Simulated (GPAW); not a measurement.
A run of GPAW 26.7.0 is set up as follows.

Contents of run.py:

```python
from ase import Atoms
from ase.dft.bandgap import bandgap
from ase.io import write
from ase.units import GPa
from gpaw import GPAW, PW, setup_paths

setup_paths.insert(0, '.')

atoms = Atoms(['Ta', 'Se', 'S'],
              cell=[[3.4333277683, 0.0, 0.0],
                    [-1.7166638842, 2.9733490669, 0.0],
                    [0.0, 0.0, 6.39995]],
              scaled_positions=[[0.0, 0.0, 0.010597],
                                [0.6666666667, 0.3333333333, 0.743908],
                                [0.3333333333, 0.6666666667, 0.245495]],
              pbc=True)

calc = GPAW(mode=PW(600),
            xc='PBEsol',
            kpts={'size': (9, 9, 4), 'gamma': True},
            occupations={'name': 'fermi-dirac', 'width': 0.05},
            setups={'Ta': ':d,6.0'},
            nbands=25,
            convergence={'density': 1e-05, 'energy': 1e-05},
            maxiter=150,
            txt='gpaw.txt')
atoms.calc = calc
energy = atoms.get_potential_energy()
forces = atoms.get_forces()
stress = atoms.get_stress()
calc.write('gs.gpw')
write('result.traj', atoms)
print(f'Energy: {energy:.6f} eV')
print('Forces (eV/A):')
print(forces.round(4))
print('Stress (GPa):', (stress / GPa).round(3))
print('Fermi level:', round(calc.get_fermi_level(), 4), 'eV')
print(f'Gap: {bandgap(calc)[0]:.4f} eV, direct: {bandgap(calc, direct=True)[0]:.4f} eV')

path = atoms.cell.bandpath('GMKGALHA,LM,KH', npoints=100, eps=1e-4)
bs_calc = calc.fixed_density(kpts=path, symmetry='off', nbands=40,
                             convergence={'bands': 'CBM+6.0', 'eigenstates': 1e-6}, txt='bands.txt')
bs = bs_calc.band_structure()
bs.write('bs.json')
print(f'Gap on the path: {bandgap(bs_calc)[0]:.4f} eV')
```

Potentials or basis: PAW data sets generated in the run's folder for this functional, pw.

Launch:

```sh
$ gpaw-setup -f PBEsol S Se Ta
$ OMP_NUM_THREADS=1 python run.py
```

Task: Predict the band gap along the path.

Result: None (metal or under the smearing width).

Task: Predict the largest force.

Result: 0.178 eV/Å.

Stress tensor (GPa, compression positive):
```
 1.52  0.00  0.00
 0.00  1.52  0.00
 0.00  0.00 -0.64
```

Caveat: spin-orbit coupling is left out, which moves the levels of the heavy elements; this functional lacks dispersion, which binds the layers, so the pressure and a relaxed spacing across them are unreliable; U without spin polarisation on a metal has little footing.

Run time: the PBEsol+U band structure behind this (3 atoms in its input) needed 2 min (wall time) on one thread of Arm Neoverse V1. The host was shared with other jobs, which can slow a run.
